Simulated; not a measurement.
## GdTiSi: a workflow

**What was measured.** A cell as deposited of tetragonal GdTiSi (space group P4/nmm), temperature not stated, from the Crystallography Open Database (1999), has a, c = 4.046, 7.640 Å and 20.84 Å³/atom.

Level of theory: DFT, HSE06, scalar-relativistic, collinear spin; plane waves to 420 eV with PAW datasets, 6×6×4 k-mesh, Gaussian smearing of 0.05 eV; PAW files: the program's generated set soft_2.

The chain of runs began from a cell as deposited in COD, expanded in volume.

Starting cell, 1 % over the database's volume:

```xyz
6
Lattice="4.0594 0.0000 0.0000 0.0000 4.0594 0.0000 0.0000 0.0000 7.6654" Properties=species:S:1:pos:R:3 pbc="T T T"
Gd    2.0297    0.0000    4.9902
Gd    0.0000    2.0297    2.6752
Ti    0.0000    0.0000    0.0000
Ti    2.0297    2.0297    0.0000
Si    2.0297    0.0000    1.8704
Si    0.0000    2.0297    5.7950
```

Moments typed, the run going on from the state of an earlier one (μB, in the order of the atoms): 7.0, 7.0, 0.0, 0.0, 0.0, 0.0.

The steps in volume:

```
run  level  k-mesh                                   kind  V (Å³/atom)  P (GPa)  E − E(final) (meV/atom)  gap on the mesh (eV)  largest moment (μB)
  1  PBE+U   6×6×4                             fixed cell        21.05     -0.7                        –                 metal                 7.21
  2  PBE+U   6×6×4  shape and atoms relaxed, volume fixed        21.05     -0.2                        –                 metal                 7.25
  3  PBE+U   6×6×4  shape and atoms relaxed, volume fixed        20.97      0.1                        –                 metal                 7.25
  4  HSE06   6×6×4                             fixed cell        20.97      0.4                      0.1                 metal                 7.24
  5  HSE06   6×6×4                             fixed cell        21.05      0.0                      0.0                 metal                 7.24
```

The volume is at zero pressure for this level.

The final structure (symmetry read at 0.01 Å). It takes space group P4/nmm (No. 129, tetragonal). Conventional cell: a = 4.065 Å, b = 4.065 Å, c = 7.645 Å, α = 90.00°, β = 90.00°, γ = 90.00°. Gd (site symmetry 4mm) has 5 Si at 3.02 to 3.23 Å and 4 Ti at 3.36 Å as nearest neighbours. Ti (site symmetry -4m2) has 4 Si at 2.68 Å and 4 Ti at 2.87 Å as nearest neighbours. Si (site symmetry 4mm) has 4 Ti at 2.68 Å and 4 Gd at 3.02 Å as nearest neighbours. (Shells end 15 % past the nearest neighbour.)

```
atom  site  symmetry       x       y       z
  Gd    2c       4mm  0.5000  0.0000  0.6508
  Ti    2a      -4m2  0.0000  0.0000  0.0000
  Si    2c       4mm  0.5000  0.0000  0.2288
```

A non-hydrostatic stress of up to 3.3 GPa remains in this cell.

The PBE+U rows use U_eff = 6 eV on Gd 4f.

At the final geometry the gap is zero (metallic) and the site spin moments are Gd 7.24; Ti -0.82 μB. The runs in the table took roughly 50 core-minutes.

**Against experiment.** HSE06 gives 4.065, 7.645 Å and 21.05 Å³/atom, +1.0 % in volume (+0.3 % in length) from the database's cell. The static lattice lacks zero-point motion and thermal expansion, so this level's own overestimate is larger than the figure.

Open d and f shells can converge to several self-consistent states; this is the one that the run reached. Under the hybrid only the volume was relaxed: the cell's shape and the atoms' positions come from a cheaper relaxation on a coarse mesh. No spin–orbit coupling, a notable omission for heavy elements. Pressures of hybrids are less tightly converged. For a metal under a hybrid functional this mesh is coarse. Site moments are of spin, integrated over atomic spheres. Only parallel moments were tried, so the real magnetic order may be another.
